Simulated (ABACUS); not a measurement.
Crystal: GaBi.

```xyz
2
Lattice="0.0000 3.1827 3.1827 3.1827 0.0000 3.1827 3.1827 3.1827 0.0000" Properties=species:S:1:pos:R:3 pbc="T T T"
Bi    0.0000    0.0000    0.0000
Ga    4.7740    4.7740    4.7740
```

The cell comes from a database or a generator and needn't be the stable form of this composition.

- Program: ABACUS 3.10.1
- Task: single point
- Functional: PBE
- Potentials or basis: PseudoDojo NC SR 0.4.1 PBE standard
- Cutoff: 1102 eV
- Density cutoff: 4408 eV
- Basis: plane waves
- k mesh: 7 × 7 × 7
- Occupations: fermi-dirac, width 0.05 eV
- Spin: no spin polarisation

On this cell: pressure 1.7 GPa; largest force zero by symmetry; band gap on the k mesh none (metal or under the smearing width).

The same run follows on a disturbed copy (atoms moved at random, drawn with an rms of 0.05 Å):

```
Bi Ga
1.0
     0.00000    3.18266    3.18266
     3.18266    0.00000    3.18266
     3.18266    3.18266    0.00000
Bi Ga
1 1
Direct
  0.99197 0.99903 0.00890
  0.74669 0.74377 0.76254
```

Q: What changes?

A: The energy (extrapolated to zero smearing) moves by +0.9 meV/atom; pressure 1.7 GPa; largest force 0.148 eV/Å; band gap on the k mesh none (metal or under the smearing width).

Forces in eV/Å, atoms in the order of the input:
```
Bi  -0.029  0.144 -0.012
Ga   0.029 -0.144  0.012
```

Stress tensor (GPa, compression positive):
```
 1.74 -0.04  0.48
-0.04  1.75 -0.10
 0.48 -0.10  1.74
```

Caveats: spin-orbit coupling is left out, which moves the levels of the heavy elements.

Run times: of two timed runs behind this (PBE single point; inputs of 2 atoms), the shorter took 6.2 s of wall time and the longer 50 s, on 4 MPI ranks of Intel Xeon 6975P-C (Granite Rapids). Launch command: `OMP_NUM_THREADS=1 mpirun -np 4 abacus > log`. The hosts were shared, so the times are rough.
